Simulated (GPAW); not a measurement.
Crystal: Bi.

```xyz
1
Lattice="-1.9814 1.9814 1.9814 1.9814 -1.9814 1.9814 1.9814 1.9814 -1.9814" Properties=species:S:1:pos:R:3 pbc="T T T"
Bi    0.0000    0.0000    0.0000
```

This isn't the form of Bi at room conditions, which is rhombohedral.

- Program: GPAW 26.7.0
- Task: relaxation of cell and atoms
- Functional: RPBE
- Dispersion: D4
- Potentials or basis: the program's PAW data sets (release 1.2.1) made for this functional
- Cutoff: 600 eV
- Basis: pw
- k mesh: 9 × 9 × 9
- Occupations: fermi-dirac, width 0.05 eV
- Spin: no spin polarisation

At the start: pressure -2.3 GPa; volume 31.12 Å³/atom.

Question: Where does the relaxation end?

Answer: Over 3 steps the energy falls by 8.9 meV/atom and the volume is 29.81 Å³/atom (-4.2 %); space group Im-3m (No. 229, to 0.05 Å).

Step by step:
```
step  energy change (eV)  largest force (eV/Å)  pressure (GPa)  volume (Å³)
   1              0.0000                0.0000           -2.29        31.12
   2             -0.0064                0.0000           -1.29        30.53
   3             -0.0089                0.0000            0.04        29.81
```

Final structure:
```yaml
crystal:
  lattice:
    - [-1.95336, 1.95336, 1.95336]
    - [1.95336, -1.95336, 1.95336]
    - [1.95336, 1.95336, -1.95336]
  atoms:
    - { symbol: Bi, position: [0.00000, 0.00000, 0.00000] }
```

Caveat: the real-space grid changes only in steps as the cell moves; pairwise dispersion overbinds metals, which lowers pressure and volume.

Time and hardware: the RPBE+D4 cell relaxation behind this took 26 s of wall time on one thread of Arm Neoverse V1. The host was shared with other jobs.
